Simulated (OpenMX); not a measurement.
The system is MgTe.

```
CELL_PARAMETERS angstrom
4.52000 0.00000 0.00000
-2.26000 3.91443 0.00000
0.00000 0.00000 7.33000
ATOMIC_POSITIONS crystal
Te 0.66667 0.33333 0.88500
Te 0.33333 0.66667 0.38500
Mg 0.66667 0.33333 0.50000
Mg 0.33333 0.66667 0.00000
```

Base run:

| Quantity | Value |
| --- | --- |
| Program | OpenMX 3.8.5 |
| Functional | PBE |
| Potentials or basis | OpenMX 2013 PBE set, Te7.0-s3p2d2f1, Mg7.0-s3p2d1, grid cutoff 500 Ry |
| k mesh | 5 × 5 × 3 |
| Occupations | fermi-dirac, width 0.05 eV |
| Spin | non-collinear spin, zero start |
| Starting moments | [[0.0, 0.0, 0.0], [0.0, 0.0, 0.0], [0.0, 0.0, 0.0], [0.0, 0.0, 0.0]] μB |

Its results: band gap on the k mesh 2.92 eV, direct; net moment 0.00 μB per cell.

**Question.** The run is repeated on the same cell with these changes: spin from non-collinear spin, zero start to non-collinear spin, zero start, spin-orbit coupling. What comes out?

**Answer.** Band gap on the k mesh 2.68 eV, direct; net moment 0.00 μB per cell.

Spin-orbit coupling splits the band edges, which narrows the gap.

Caveats: the real-space grid is too coarse here: the forces don't sum to zero and aren't listed, and the energy moves when atoms move against the grid; the basis of atomic orbitals isn't converged, which shifts pressures, moduli and gaps; spin-orbit coupling is left out, which moves the levels of the heavy elements (some runs); total energies with and without spin-orbit coupling shouldn't be compared in this program (some runs).

Wall-clock times with 4 atoms in the input: PBE band structure, 4 min; PBE band structure with spin-orbit coupling, 4.2 min. They ran on one thread of Arm Neoverse V2. Launch command: `openmx MgTe.dat -nt 1 > MgTe.std`. Each time covers all that its run computed. The hosts were shared with other jobs.
